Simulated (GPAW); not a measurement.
A run of GPAW 26.7.0 is set up as follows.

File run.py:

```python
from ase.eos import EquationOfState
from ase.io import Trajectory, read
from ase.units import GPa
from gpaw import GPAW, PW

atoms = read('RbCl.xyz')

traj = Trajectory('eos.traj', 'w')
volumes, energies = [], []
for x in [0.94, 0.96, 0.98, 1.0, 1.02, 1.04, 1.06]:
    a = atoms.copy()
    a.set_cell(atoms.cell * x**(1 / 3), scale_atoms=True)
    calc = GPAW(mode=PW(600),
                xc='PBE',
                kpts={'size': (7, 7, 7), 'gamma': True},
                occupations={'name': 'fermi-dirac', 'width': 0.05},
                nbands=16,
                convergence={'density': 1e-05, 'energy': 1e-05},
                maxiter=150,
                txt=f'eos-{x:.2f}.txt')
    a.calc = calc
    energies.append(a.get_potential_energy(force_consistent=True))
    volumes.append(a.get_volume())
    p = -a.get_stress()[:3].mean() / GPa
    calc.write(f'eos-{x:.2f}.gpw')
    traj.write(a)
    print(f'{x:.2f} {volumes[-1]:10.4f} A^3 {energies[-1]:14.6f} eV {p:9.3f} GPa', flush=True)

v0, e0, B = EquationOfState(volumes, energies, eos='birchmurnaghan').fit()
print(f'V0 = {v0:.4f} A^3, E0 = {e0:.6f} eV, B0 = {B / GPa:.2f} GPa')
```

RbCl.xyz

```xyz
2
Lattice="0.0000000000 3.2740000000 3.2740000000 3.2740000000 0.0000000000 3.2740000000 3.2740000000 3.2740000000 0.0000000000" Properties=species:S:1:pos:R:3 pbc="T T T"
Rb     0.0000000000      0.0000000000      0.0000000000
Cl     3.2740000000      3.2740000000      3.2740000000
```

Potentials or basis: GPAW PAW data sets (gpaw-data 1.2.1), pw.

Launch:

```sh
$ OMP_NUM_THREADS=1 python run.py
```

**Question.** What does it give for the bulk modulus?

**Answer.** 14.2 GPa (rough).

**Question.** What does it give for the equilibrium volume?

**Answer.** 37.65 Å³/atom (rough: see the caveat).

Energy against volume, from the lowest point:
```csv
volume (Å³/atom),energy (meV/atom)
32.989,33.12
33.690,22.85
34.392,14.76
35.094,8.63
35.796,4.25
36.498,1.43
37.200,0.00
```

Caveat: the minimum lies near or beyond the end of the volumes run.

Run time: the PBE equation of state behind this (2 atoms in its input) needed 87 s of wall time on one thread of Intel Xeon Platinum 8488C (Sapphire Rapids). The host was shared with other jobs.
